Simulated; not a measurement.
The system is YNiC2.

```
CELL_PARAMETERS angstrom
3.61052 0.00000 0.00000
0.00000 2.24280 2.99123
0.00000 -2.24280 2.99123
ATOMIC_POSITIONS crystal
Y 0.00000 0.00314 0.00314
Ni 0.50000 0.61343 0.61343
C 0.50000 0.15059 0.45584
C 0.50000 0.45584 0.15059
```

The cell is a database's computed one.

```yaml
Program: an electronic-structure code
Task: single point
Functional: PBE
Potentials_or_basis: built-in PAW
Cutoff: "420 eV (not typed: the program's choice for these potentials)"
k_mesh: 7 × 8 × 8
Occupations: fermi-dirac, width 0.05 eV
Spin: collinear spin, ferromagnetic start
Starting_moments: "[0.0, 1.0, 0.0, 0.0] μB"
```

On this cell: pressure 2.1 GPa; largest force 0.064 eV/Å; net moment 0.00 μB per cell; band gap on the k mesh none (metal or under the smearing width).

The same run follows on a disturbed copy (atoms moved at random, drawn with an rms of 0.05 Å):

```xyz
4
Lattice="3.6105 0.0000 0.0000 0.0000 2.2428 2.9912 0.0000 -2.2428 2.9912" Properties=species:S:1:pos:R:3 pbc="T T T"
Y    -0.0162    0.0411    0.0683
Ni    1.7804   -0.0176    3.6765
C     1.8209   -0.6763    1.8091
C     1.8235    0.7058    1.8013
```

Task: What changes?

Result: The energy (extrapolated to zero smearing) moves by +9.1 meV/atom; pressure 1.9 GPa; largest force 0.876 eV/Å; net moment 0.00 μB per cell; band gap on the k mesh none (metal or under the smearing width).

Forces on the atoms (eV/Å):
```
Y    0.103 -0.282 -0.371
Ni   0.189  0.749 -0.211
C   -0.130  0.240  0.090
C   -0.162 -0.707  0.492
```

Stress tensor (GPa, compression positive):
```
 1.15 -0.13 -0.35
-0.13  2.84 -0.29
-0.35 -0.29  1.73
```

Caveats: the starting moments weren't kept.

Cost: of two timed runs behind this (PBE single point; inputs of 4 atoms), the shorter took 43 s of wall time and the longer 1.8 min, on one thread of Intel Xeon at 2.3 GHz. Launch command: `dft run input.yaml --threads 1 --pin off --max-ram 3584MiB --backend cpu --events-out ev --progress --plain --runs-dir out`. The hosts were shared, so the times are rough. The program was a development build.
